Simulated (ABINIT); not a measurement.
Runs of ABINIT 10.8.3 (patched build) on Li2S. Symmetry: Fm-3m, No. 225, cubic system. Conventional cell: a = 5.689 Å, b = 5.689 Å, c = 5.689 Å, α = 90.00°, β = 90.00°, γ = 90.00°. Around S (site symmetry m-3m) lie 8 Li at 2.46 Å. Around Li (site symmetry -43m) lie 4 S at 2.46 Å. 

```csv
task,level,potentials or basis,k mesh,cutoff (eV),fine-grid cutoff,gap on the mesh (eV),pressure (GPa)
band structure,LDA,JTH PAW LDA v2.0,8 × 8 × 8,544,1088.46 eV,(b),-2.9
band structure,LDA,PseudoDojo NC SR LDA v0.4.1 standard,8 × 8 × 8,1007,-,3.17,-2.7
single point,r2SCAN,JTH PAW PBE v2.0,10 × 10 × 10,653,1251.72 eV,3.88,-0.1
single point,r2SCAN,JTH PAW PBE v2.0,6 × 6 × 6,653,1251.72 eV,3.88,-0.1
band structure,rPW86PBE,JTH PAW PBE v2.0,8 × 8 × 8,544,1088.46 eV,(a),0.9
```

Alike in all rows: no spin polarisation; cell as given; smearing fermi-dirac 0.05 eV.

Question: Fill in the values left out.

Answer: (a) 3.48; (b) 3.16.

Caveats: the PAW data sets were made with another functional, which shifts forces and pressure a little (some runs).

A k mesh can miss the band edges.

Runs at the PBE level aren't shown here.

Wall time of the runs with 3 atoms in the input: rPW86PBE band structure, 43 s; r2SCAN single point (2 runs), 34 to 80 s each; LDA band structure (2 runs), 45 to 79 s each. They ran on one thread of Arm Neoverse V2. Launch command: `abinit run.abi > log 2>&1`. Each time covers all that its run computed. The hosts were shared with other jobs.
